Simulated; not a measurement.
Space group R-3m:H (No. 166). a = 2.740 Å, b = 2.740 Å, c = 12.930 Å, α = 90.00°, β = 90.00°, γ = 120.00°
```tsv
atom	site	symmetry	x	y	z
Cu	3a	-3m	0.0000	0.0000	0.0000
Pt	3b	-3m	0.6667	0.3333	0.8333
```

Equation of state of this CuPt structure (not necessarily the ground state), with shape and atoms relaxed at each volume where symmetry leaves them free. It has no gap at any of these volumes. These are results of DFT PBE, scalar-relativistic, plane waves, PAW, not measurements.

Plane waves to 420 eV, a k mesh through Γ of 18×18×18 on the computed 2-atom cell and Gaussian smearing (0.10 eV); no spin polarisation.

```tsv
V (Å³/atom)	E − E(largest V) (meV/atom)	P (GPa)
12.332	90.18	34.93
12.752	13.87	23.62
13.173	-35.37	14.23
13.593	-62.12	6.44
14.014	-70.25	-0.02
14.434	-62.93	-5.37
14.854	-42.84	-9.79
15.415	0.00	-14.49
```

**Question.** Fit a third-order Birch–Murnaghan equation to E(V).

**Answer.** V0 = 14.01 Å³/atom, B0 = 196 GPa, B0' = 5.3.

Spin-orbit coupling is left out, which matters for the bands of heavy elements.

Wall-clock times with 2 atoms in the input, where recorded: PBE fixed-volume relaxation (7 runs), 62 to 92 s each; PBE cell relaxation, 2.2 min. They ran on one thread of Arm Neoverse V2. The times give a sense of scale, and aren't a controlled comparison. The hosts were shared, so the times are rough. The program was a development build.
